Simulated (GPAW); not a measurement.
Crystal: Nb3In.

```
In Nb
1.0
     5.30300    0.00000    0.00000
     0.00000    5.30300    0.00000
     0.00000    0.00000    5.30300
In Nb
2 6
Direct
  0.50000 0.50000 0.50000
  0.00000 0.00000 0.00000
  0.00000 0.50000 0.25000
  0.00000 0.50000 0.75000
  0.50000 0.25000 0.00000
  0.75000 0.00000 0.50000
  0.50000 0.75000 0.00000
  0.25000 0.00000 0.50000
```

```yaml
Program: GPAW 26.7.0
Task: relaxation of cell and atoms
Functional: PBEsol
Dispersion: D3(BJ)+ATM
Potentials_or_basis: PAW data sets generated in the run's folder for this functional
Cutoff: 600 eV
Basis: pw
k_mesh: 4 × 4 × 4
Occupations: fermi-dirac, width 0.05 eV
Spin: no spin polarisation
```

At the start: pressure -9.5 GPa; volume 18.64 Å³/atom.

Q: Where does the relaxation end?

A: Over 4 steps the energy falls by 34.0 meV/atom and the volume is 17.56 Å³/atom (-5.8 %); space group Pm-3n (No. 223, to 0.05 Å).

The path:
```
step  energy change (eV)  largest force (eV/Å)  pressure (GPa)  volume (Å³)
   1              0.0000                0.0000           -9.48       149.13
   2             -0.0501                0.0000           -8.65       148.25
   3             -0.2709                0.0001            0.70       139.92
   4             -0.2720                0.0000           -0.04       140.49
```

Final structure:
```xyz
8
Lattice="5.1986 0.0000 0.0000 0.0000 5.1986 0.0000 0.0000 0.0000 5.1986" Properties=species:S:1:pos:R:3 pbc="T T T"
In    2.5993    2.5993    2.5993
In    0.0000    0.0000    0.0000
Nb    0.0000    2.5993    1.2996
Nb    0.0000    2.5993    3.8989
Nb    2.5993    1.2996    0.0000
Nb    3.8989    0.0000    2.5993
Nb    2.5993    3.8989    0.0000
Nb    1.2996    0.0000    2.5993
```

Caveat: the real-space grid changes only in steps as the cell moves; pairwise dispersion overbinds metals, which lowers pressure and volume.

The GPAW run behind this (8 atoms in its input) needed 5.6 min of wall time on one thread of Arm Neoverse V2. The host was shared, so the time is rough.
